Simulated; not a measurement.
RbSn2P3O12, one structure, two calculations

Cell: a Materials Project structure (computed, not necessarily an observed phase), atoms as given.

Space group R-3:H (No. 148); a = 8.3352, c = 24.1110 Å, γ = 120.00°.

```
site  Wyckoff  site symmetry       x       y       z
 Rb1       3b            -3.  0.0000  0.0000  0.5000
 Rb2       3a            -3.  0.0000  0.0000  0.0000
 Sn3       6c             3.  0.0000  0.0000  0.6494
 Sn5       6c             3.  0.0000  0.0000  0.1555
   P      18f              1  0.6209  0.9558  0.4171
 O13      18f              1  0.5941  0.1150  0.4368
 O19      18f              1  0.1770  0.2171  0.6968
 O25      18f              1  0.8253  0.0279  0.4042
 O31      18f              1  0.5633  0.8080  0.4625
```

One atom of each set is listed; the run and its k-mesh use a cell of 36 atoms with edges of 9.37, 9.37, 9.37 Å.

First run. All values are calculated (DFT, PBE, plane waves and PAW, scalar-relativistic, 420 eV cutoff, Γ-centred 3×3×3 k-points, Fermi–Dirac smearing 0.02 eV), not measured.

| site | V_zz (10²¹ V/m²) | η |
| --- | --- | --- |
| Rb1 | -7.54 | 0.00 |
| Rb2 | -5.40 | 0.00 |
| Sn3 | -3.06 | 0.00 |
| Sn5 | -2.08 | 0.00 |
| P | 0.77 | 0.98 |
| O13 | 12.10 | 0.17 |
| O19 | 11.95 | 0.22 |
| O25 | 11.65 | 0.29 |
| O31 | 10.90 | 0.37 |

Second run. The same atoms and settings, except that the gradients are read without the response of the frozen cores to their surroundings (frozen_core: stored), which the first run includes.

**Question.** What does the second run give?

**Answer.** 

```json
{"site": "Rb1", "V_zz": "-7.40", "η": "0.00", "change of V_zz": "+0.14"}
{"site": "Rb2", "V_zz": "-5.28", "η": "0.00", "change of V_zz": "+0.12"}
{"site": "Sn3", "V_zz": "-2.68", "η": "0.00", "change of V_zz": "+0.38"}
{"site": "Sn5", "V_zz": "-1.92", "η": "0.00", "change of V_zz": "+0.16"}
{"site": "P", "V_zz": "-0.70", "η": "0.87", "change of V_zz": "–"}
{"site": "O13", "V_zz": "12.47", "η": "0.17", "change of V_zz": "+0.37"}
{"site": "O19", "V_zz": "12.31", "η": "0.22", "change of V_zz": "+0.36"}
{"site": "O25", "V_zz": "12.00", "η": "0.29", "change of V_zz": "+0.35"}
{"site": "O31", "V_zz": "11.22", "η": "0.36", "change of V_zz": "+0.32"}
```

The largest change of V_zz along a kept axis is on Sn3, from -3.06 to -2.68. In per cent, |V_zz| changes by -2 on Rb, -13 to -8 on Sn, +3 on O (all sites that start above 0.5, bar those whose gradient vanishes or changes sign or whose main axis turns by over 40°). On P the largest principal value lies along another axis in the second run, so the two V_zz can't be compared directly.

At this cell the PBE pressure is 7 GPa, so with PBE the cell would grow if it were relaxed. The entry's cell may itself be off. The largest force is 0.6 eV/Å, so the atoms aren't at the calculated equilibrium and relaxing them would move these values. Without spin–orbit coupling (the program notes it for Rb and Sn) the gradients can shift by some per cent, and by up to a factor of two, as the program warns.

Two timed runs behind this (inputs of 36 atoms) took 46 s of wall time each, on one thread of AMD EPYC 9R14 (Zen 4). Launch command: `dft run input.yaml --threads 1 --pin off --max-ram 2560MiB --backend cpu --events-out ev --progress --plain --runs-dir out`. The hosts were shared, and the program was a development build.
